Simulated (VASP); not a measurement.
Crystal: CdO.

```
CELL_PARAMETERS angstrom
3.64389 0.00000 0.00000
-1.82195 3.15571 0.00000
0.00000 0.00000 5.72849
ATOMIC_POSITIONS crystal
Cd 0.33333 0.66667 0.99866
Cd 0.66667 0.33333 0.49866
O 0.33333 0.66667 0.38624
O 0.66667 0.33333 0.88624
```

Measurements of this composition are mostly on another form, of space group No. 225.

| Quantity | Value |
| --- | --- |
| Program | VASP 6.6.1 |
| Task | relaxation of cell and atoms |
| Functional | revPBE |
| Potentials or basis | VASP PAW PBE potentials, release 64 (Cd, O) |
| Cutoff | 600 eV |
| k mesh | 8 × 8 × 5 |
| Occupations | fermi-dirac, width 0.05 eV |
| Spin | no spin polarisation |

At the start: pressure 6.1 GPa; volume 16.47 Å³/atom.

Where does the relaxation end?

Over 10 steps the energy falls by 19.3 meV/atom and the volume is 17.56 Å³/atom (+6.6 %); space group P6_3mc (No. 186, to 0.05 Å).

Step by step:
```
step  energy change (eV)  largest force (eV/Å)  pressure (GPa)  volume (Å³)
   1              0.0000                0.0148            6.14        65.87
   2             -0.0632                0.0180           -2.15        72.08
   3             -0.0767                0.0081            0.02        70.12
   4             -0.0767                0.0085           -0.10        70.21
   5             -0.0768                0.0136            0.02        70.11
   6             -0.0768                0.0189            0.13        70.02
   7             -0.0769                0.0203            0.14        70.04
   8             -0.0771                0.0249            0.09        70.09
   9             -0.0772                0.0103           -0.03        70.20
  10             -0.0772                0.0061           -0.06        70.23
```

Final structure:
```yaml
crystal:
  lattice:
    - [3.71471, 0.00000, 0.00000]
    - [-1.85736, 3.21704, 0.00000]
    - [0.00000, 0.00000, 5.87689]
  atoms:
    - { symbol: Cd, position: [0.33333, 0.66667, 0.99964] }
    - { symbol: Cd, position: [0.66667, 0.33333, 0.49964] }
    - { symbol: O, position: [0.33333, 0.66667, 0.38526] }
    - { symbol: O, position: [0.66667, 0.33333, 0.88526] }
```

Caveat: the PAW data sets were made with another functional, which shifts forces and pressure a little.

The revPBE cell relaxation behind this (4 atoms in its input) took 3.8 min of wall time on one MPI rank of Intel Xeon Platinum 8488C (Sapphire Rapids). The command was `mpirun -np 1 vasp_std > vasp.out`. The host was shared with other jobs, which can slow a run.
